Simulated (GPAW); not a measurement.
# SnTe (Fm-3m) in GPAW: settings compared, part 2 of 3

GPAW 26.7.0. Earlier steps stand in the parts before.

## Step 4: Equation of state, PBE

run.py

```python
from ase import Atoms
from ase.eos import EquationOfState
from ase.io import Trajectory
from ase.units import GPa
from gpaw import GPAW

atoms = Atoms(['Te', 'Sn'],
              cell=[[0.0, 3.15085, 3.15085],
                    [3.15085, 0.0, 3.15085],
                    [3.15085, 3.15085, 0.0]],
              scaled_positions=[[0.5, 0.5, 0.5],
                                [0.0, 0.0, 0.0]],
              pbc=True)

traj = Trajectory('eos.traj', 'w')
volumes, energies = [], []
for x in [0.94, 0.96, 0.98, 1.0, 1.02, 1.04, 1.06]:
    a = atoms.copy()
    a.set_cell(atoms.cell * x**(1 / 3), scale_atoms=True)
    calc = GPAW(mode='lcao',
                h=0.18,
                basis='dzp',
                xc='PBE',
                kpts={'size': (6, 6, 6), 'gamma': True},
                occupations={'name': 'fermi-dirac', 'width': 0.05},
                convergence={'density': 1e-05, 'energy': 1e-05},
                maxiter=150,
                txt=f'eos-{x:.2f}.txt')
    a.calc = calc
    energies.append(a.get_potential_energy(force_consistent=True))
    volumes.append(a.get_volume())
    calc.write(f'eos-{x:.2f}.gpw')
    traj.write(a)
    print(f'{x:.2f} {volumes[-1]:10.4f} A^3 {energies[-1]:14.6f} eV', flush=True)

v0, e0, B = EquationOfState(volumes, energies, eos='birchmurnaghan').fit()
print(f'V0 = {v0:.4f} A^3, E0 = {e0:.6f} eV, B0 = {B / GPa:.2f} GPa')
```

Potentials or basis: GPAW PAW data sets (gpaw-data 1.2.1), lcao:dzp.

On the command line:

```
$ OMP_NUM_THREADS=1 python run.py
```

The program printed:

```text
__  _  _
 | _ |_)|_||  |
 |__||  | ||/\| - 26.7.0

Input parameters:
  mode=LCAO(),
  basis={'default': 'dzp'},
  convergence={'density': 1e-05, 'energy': 1e-05},
  h=0.18,
  kpts=MonkhorstPack(size=(6, 6, 6), gamma=True),
  maxiter=150,
  occupations=Occupations(name='fermi-dirac', width=0.05),
  xc=XC(name='PBE')

                Te

       Sn

Atoms  # Å, Bohr magnetons
|   | symbol |        x |        y |        z |    initial magnetic moments |
|---|--------|----------|----------|----------|-----------------------------|
| 0 |     Te | 3.086529 | 3.086529 | 3.086529 | ( 0.0000,  0.0000,  0.0000) |
| 1 |     Sn | 0.000000 | 0.000000 | 0.000000 | ( 0.0000,  0.0000,  0.0000) |

Unit cell  # Å
| periodic |        x |        y |        z |  lengths |    angles |
|----------|----------|----------|----------|----------|-----------|
|      yes | 0.000000 | 3.086529 | 3.086529 | 4.365011 | 60.000000 |
|      yes | 3.086529 | 0.000000 | 3.086529 | 4.365011 | 60.000000 |
|      yes | 3.086529 | 3.086529 | 0.000000 | 4.365011 | 60.000000 |

[... 425 lines left out ...]
|iter:   4| |   -7.077768 |      c| -2.24 |
|iter:   5| |   -7.077680 |      c| -2.83 |
|iter:   6| |   -7.077678c|      c| -3.57 |
|iter:   7| |   -7.077678c|      c| -4.07 |
|iter:   8| |   -7.077678c|      c| -5.41c|

Converged in 8 steps
Energy contributions relative to reference atoms: (reference = -352801.376741)

Energy contributions:
  Kinetic:          28.531974
  Coulomb:         -26.528810
  Zero:              0.121319
  External:          0.000000
  Xc:               -9.201244
  Entropy:          -0.001833
  Spinorbit:         0.000000
  ----------------------------
  Free energy:      -7.078594
  Extrapolated:     -7.077678

dipole moment: (-20.960258, -20.960258, -20.960258)  # |e|*Ang

Fermi level: 7.419
Eigenvalues  # (at kpt = [0.000, 0.000, 0.000])
| band index |      eig [eV] | occ [0-2] |
|------------|---------------|-----------|
|          0 |       -14.684 |     2.000 |
|        ... |               |           |
|          2 |       -14.672 |     2.000 |
|          3 |       -14.672 |     2.000 |
|          4 |       -14.671 |     2.000 |
|          5 |        -6.023 |     2.000 |
|          6 |         2.834 |     2.000 |
|          7 |         4.979 |     2.000 |
|          8 |         4.979 |     2.000 |
|          9 |         4.979 |     2.000 |
|         10 |        10.876 |     0.000 |
|         11 |        10.877 |     0.000 |
|         12 |        10.877 |     0.000 |

Gap: 0.239 eV
Transition (v -> c):
  (s=0, k=15, n=9, [0.50, 0.50, 0.50]) -> (s=0, k=15, n=10, [0.50, 0.50, 0.50])
No difference between direct/indirect transitions
# Writing to eos-0.94.gpw (mode='')
```

eos-0.96.txt:

```text
SCF iterations
|iter     | |      energy | eigst |  dens |
|---------|-|-------------|-------|-------|
|iter:   1| |   -7.167771 |      c|       |
|iter:   2| |   -7.161533 |      c| -1.62 |
|iter:   3| |   -7.123196 |      c| -1.64 |
|iter:   4| |   -7.121680 |      c| -2.23 |
|iter:   5| |   -7.121591 |      c| -2.81 |
|iter:   6| |   -7.121589c|      c| -3.54 |
[... 31 lines left out ...]
|          7 |         4.769 |     2.000 |
|          8 |         4.769 |     2.000 |
|          9 |         4.769 |     2.000 |
|         10 |        10.571 |     0.000 |
|         11 |        10.572 |     0.000 |
|         12 |        10.572 |     0.000 |

Gap: 0.168 eV
Transition (v -> c):
  (s=0, k=15, n=9, [0.50, 0.50, 0.50]) -> (s=0, k=15, n=10, [0.50, 0.50, 0.50])
No difference between direct/indirect transitions
# Writing to eos-0.96.gpw (mode='')
```

It took 85 s on 1 thread of Arm Neoverse V2, shared host; peak memory 0.29 GiB.

Results:

```yaml
Equilibrium_volume: "33.04 Å³/atom (rough: see the caveat)"
Bulk_modulus: 41 GPa (rough)
```

Energy against volume, from the lowest point:
| volume (Å³/atom) | energy (meV/atom) |
| --- | --- |
| 29.404 | 64.28 |
| 30.030 | 42.27 |
| 30.656 | 25.48 |
| 31.281 | 13.32 |
| 31.907 | 5.28 |
| 32.532 | 0.94 |
| 33.158 | 0.00 |

Caveat: the minimum lies near or beyond the end of the volumes run; the basis of atomic orbitals isn't converged, which shifts pressures, moduli and gaps. The run has no spin-orbit coupling, so splittings on Te are missing.

## Step 5: Equation of state, C09-vdW

run.py, as its differences from that of step 4:

```diff
@@ -4,3 +4,3 @@
 from ase.units import GPa
-from gpaw import GPAW
+from gpaw import GPAW, PW
 
@@ -19,8 +19,7 @@
     a.set_cell(atoms.cell * x**(1 / 3), scale_atoms=True)
-    calc = GPAW(mode='lcao',
-                h=0.18,
-                basis='dzp',
-                xc='PBE',
+    calc = GPAW(mode=PW(600),
+                xc={'name': 'C09-vdW', 'backend': 'libvdwxc'},
                 kpts={'size': (6, 6, 6), 'gamma': True},
                 occupations={'name': 'fermi-dirac', 'width': 0.05},
+                nbands=19,
                 convergence={'density': 1e-05, 'energy': 1e-05},
```

Potentials or basis: GPAW PAW data sets (gpaw-data 1.2.1), pw.

On the command line:

```
$ OMP_NUM_THREADS=1 python run.py
```

It took 73 s on 1 thread of Arm Neoverse V2, shared host; peak memory 0.4 GiB.

Results (log left out):

```
Equilibrium volume                      : 31.38 Å³/atom
Bulk modulus                            : 47 GPa
Pressure derivative of the bulk modulus : 4.1 (rough: it moves with the points fitted)
```

Energy against volume, from the lowest point:
```tsv
volume (Å³/atom)	energy (meV/atom)
29.404	20.33
30.030	9.20
30.656	2.51
31.281	0.00
31.907	1.25
32.532	5.83
33.158	13.40
```

Caveat: the PAW data sets were made with another functional, which shifts forces and pressure a little. Zero-point motion and thermal expansion aren't in these numbers.

## Step 6: Equation of state, TASK

run.py

```python
from ase.eos import EquationOfState
from ase.io import Trajectory
from ase.spacegroup import crystal
from ase.units import GPa
from gpaw import GPAW, PW

# Te 4b
# Sn 4a
atoms = crystal(['Te', 'Sn'],
                basis=[[0.5, 0.0, 0.0],
                       [0.0, 0.0, 0.0]],
                spacegroup=225, setting=1,  # Fm-3m
                cellpar=[6.3017, 6.3017, 6.3017, 90.0, 90.0, 90.0],
                primitive_cell=True)

traj = Trajectory('eos.traj', 'w')
volumes, energies = [], []
for x in [0.94, 0.96, 0.98, 1.0, 1.02, 1.04, 1.06]:
    a = atoms.copy()
    a.set_cell(atoms.cell * x**(1 / 3), scale_atoms=True)
    calc = GPAW(mode=PW(600),
                xc='MGGA_X_TASK+LDA_C_PW',
                kpts={'size': (6, 6, 6), 'gamma': True},
                occupations={'name': 'fermi-dirac', 'width': 0.05},
                nbands=19,
                convergence={'density': 1e-05, 'energy': 1e-05},
                maxiter=150,
                txt=f'eos-{x:.2f}.txt')
    a.calc = calc
    energies.append(a.get_potential_energy(force_consistent=True))
    volumes.append(a.get_volume())
    p = -a.get_stress()[:3].mean() / GPa
    calc.write(f'eos-{x:.2f}.gpw')
    traj.write(a)
    print(f'{x:.2f} {volumes[-1]:10.4f} A^3 {energies[-1]:14.6f} eV {p:9.3f} GPa', flush=True)

v0, e0, B = EquationOfState(volumes, energies, eos='birchmurnaghan').fit()
print(f'V0 = {v0:.4f} A^3, E0 = {e0:.6f} eV, B0 = {B / GPa:.2f} GPa')
```

Potentials or basis: GPAW PAW data sets (gpaw-data 1.2.1), pw.

On the command line:

```
$ OMP_NUM_THREADS=1 python run.py
```

The program printed:

```text
__  _  _
 | _ |_)|_||  |
 |__||  | ||/\| - 26.7.0

Input parameters:
  mode=PW(ecut=600.0),
  convergence={'density': 1e-05, 'energy': 1e-05},
  kpts=MonkhorstPack(size=(6, 6, 6), gamma=True),
  maxiter=150,
  nbands=19,
  occupations=Occupations(name='fermi-dirac', width=0.05),
  xc=XC(name='MGGA_X_TASK+LDA_C_PW')

Diagonalizing LCAO Hamiltonian
Converting LCAO to pw mode

                Te

       Sn

Atoms  # Å, Bohr magnetons
|   | symbol |        x |        y |        z |    initial magnetic moments |
|---|--------|----------|----------|----------|-----------------------------|
| 0 |     Te | 3.086529 | 3.086529 | 3.086529 | ( 0.0000,  0.0000,  0.0000) |
| 1 |     Sn | 0.000000 | 0.000000 | 0.000000 | ( 0.0000,  0.0000,  0.0000) |

Unit cell  # Å
| periodic |        x |        y |        z |  lengths |    angles |
[... 203 lines left out ...]
|iter:  12| |   44.567264c| -5.93 | -3.06 |
|iter:  13| |   44.567230c| -5.20 | -3.13 |
|iter:  14| |   44.567195c| -5.34 | -3.45 |
|iter:  15| |   44.567185c| -6.48 | -3.70 |
|iter:  16| |   44.567174c| -5.62 | -3.76 |
|iter:  17| |   44.567172c| -7.01 | -4.09 |
|iter:  18| |   44.567170c| -6.64 | -4.50 |
|iter:  19| |   44.567170c| -7.56c| -5.48c|

Converged in 19 steps
Energy contributions relative to reference atoms: (reference = -352801.376741)

Energy contributions:
  Kinetic:          45.346296
  Coulomb:         -43.393179
  Zero:              1.157455
  External:          0.000000
  Xc:               41.458492
  Entropy:          -0.003787
  Spinorbit:         0.000000
  ----------------------------
  Free energy:      44.565276
  Extrapolated:     44.567170

dipole moment: (-21.055241, -21.055241, -21.055241)  # |e|*Ang

Fermi level: 7.684
Eigenvalues  # (at kpt = [0.000, 0.000, 0.000])
| band index |      eig [eV] | occ [0-2] |
|------------|---------------|-----------|
|          0 |       -16.108 |     2.000 |
|        ... |               |           |
|          2 |       -16.103 |     2.000 |
|          3 |       -16.103 |     2.000 |
|          4 |       -16.103 |     2.000 |
|          5 |        -7.571 |     2.000 |
|          6 |         2.806 |     2.000 |
|          7 |         4.485 |     2.000 |
[... 9 lines left out ...]
|         17 |        15.317 |     0.000 |
|         18 |        15.728 |     0.000 |

No gap
No difference between direct/indirect transitions

Stress tensor  # eV/Ang^3
|         x |         y |         z |
|-----------|-----------|-----------|
| -0.063929 | -0.000000 | -0.000000 |
| -0.000000 | -0.063929 |  0.000000 |
| -0.000000 |  0.000000 | -0.063929 |

# Writing to eos-0.94.gpw (mode='')
```

stdout:

```text
0.94    58.8086 A^3      44.565276 eV    10.243 GPa
0.96    60.0599 A^3      44.490275 eV     8.943 GPa
0.98    61.3111 A^3      44.425105 eV     7.706 GPa
1.00    62.5624 A^3      44.369421 eV     6.530 GPa
1.02    63.8136 A^3      44.322609 eV     5.442 GPa
1.04    65.0649 A^3      44.283924 eV     4.448 GPa
1.06    66.3161 A^3      44.252649 eV     3.543 GPa
<dir> UserWarning: The minimum volume of your fit is not in your volumes.  You may not have a minimum in your dataset!
  warnings.warn(
V0 = 72.0213 A^3, E0 = 44.193251 eV, B0 = 37.75 GPa
```

eos-0.98.txt:

```text
SCF iterations
|iter     | |      energy | eigst |  dens |
|---------|-|-------------|-------|-------|
|iter:   1| |   32.641556 | +0.13 |       |
|iter:   2| |   44.478033 | -0.57 | -1.52 |
|iter:   3| |-35142.405374 | +3.45 | -1.39 |
|iter:   4| |   69.224451 | +1.54 | +1.16 |
|iter:   5| |   44.828792 | +0.64 | -0.71 |
|iter:   6| |   44.469886 | -0.91 | -1.51 |
[... 53 lines left out ...]

Gap: 0.218 eV
Transition (v -> c):
  (s=0, k=15, n=9, [0.50, 0.50, 0.50]) -> (s=0, k=15, n=10, [0.50, 0.50, 0.50])
No difference between direct/indirect transitions

Stress tensor  # eV/Ang^3
|         x |         y |         z |
|-----------|-----------|-----------|
| -0.048097 |  0.000000 |  0.000000 |
|  0.000000 | -0.048097 |  0.000000 |
|  0.000000 |  0.000000 | -0.048097 |

# Writing to eos-0.98.gpw (mode='')
```

Run time: 7.4 min. Hardware: 1 thread of Arm Neoverse V2, shared host; peak memory 0.96 GiB.

Results:

```yaml
Equilibrium_volume: "36.01 Å³/atom (rough: see the caveat)"
Bulk_modulus: 38 GPa (rough)
```

Energy against volume, from the lowest point:
```
volume (Å³/atom)  energy (meV/atom)
          29.404             156.31
          30.030             118.81
          30.656              86.23
          31.281              58.39
          31.907              34.98
          32.532              15.64
          33.158               0.00
```

Caveat: the minimum lies near or beyond the end of the volumes run; the PAW data sets were made with another functional, which shifts forces and pressure a little.

[end of part 2 of 3]
